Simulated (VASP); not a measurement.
**InAs under changes of volume**

One of the cells (29.099 Å³/atom); the others are scaled copies at fixed shape and fractional positions:

```xyz
4
Lattice="4.3400 0.0000 0.0000 -2.1700 3.7585 0.0000 0.0000 0.0000 7.1357" Properties=species:S:1:pos:R:3 pbc="T T T"
In    0.0000    2.5057    0.0042
In    2.1700    1.2528    3.5721
As    0.0000    2.5057    2.6753
As    2.1700    1.2528    6.2431
```

Measurements of this composition are mostly on another form, of space group No. 216.

* Program: VASP 6.6.1
* Functional: PBE
* Potentials or basis: VASP PAW PBE potentials, release 64 (In_d, As)
* Cutoff: 520 eV
* k mesh: 7 × 7 × 4
* Occupations: fermi-dirac, width 0.05 eV
* Spin: no spin polarisation

```tsv
volume (Å³/atom)	energy over the lowest point (meV/atom)	pressure (GPa)	largest force (eV/Å)
26.817	49.50	6.1	0.024
27.387	30.36	4.6	0.019
27.958	?	?	?
29.099	1.60	0.9	0.004
29.670	0.00	-0.1	0.000
30.240	1.69	-0.9	0.004
```

**Question.** What does the run at 27.958 Å³/atom give?

**Answer.** Energy over the lowest point 16.32 meV/atom; pressure 3.2 GPa; largest force 0.014 eV/Å.

Worked out: A Birch-Murnaghan fit of order 3 (a polynomial in V^(-2/3)) to the other rows has its minimum at 29.65 Å³/atom with B0 = V·E''(V) = 48 GPa and B' = 4.7 at fixed shape and positions, which overstates the stiffness. It gives 16.33 meV/atom at 27.958 Å³/atom, against the run's 16.32, and -dE/dV = 3.3 GPa, against 3.2.

Energies are extrapolated to zero smearing.

Time and hardware: 6 timed runs behind this (PBE equation of state; inputs of 4 atoms) needed 57 to 77 s of wall time each (median 69 s), on one MPI rank of Intel Xeon Platinum 8559C (Emerald Rapids). Launch command: `mpirun -np 1 vasp_std > vasp.out`. The hosts were shared with other jobs, which can slow a run.
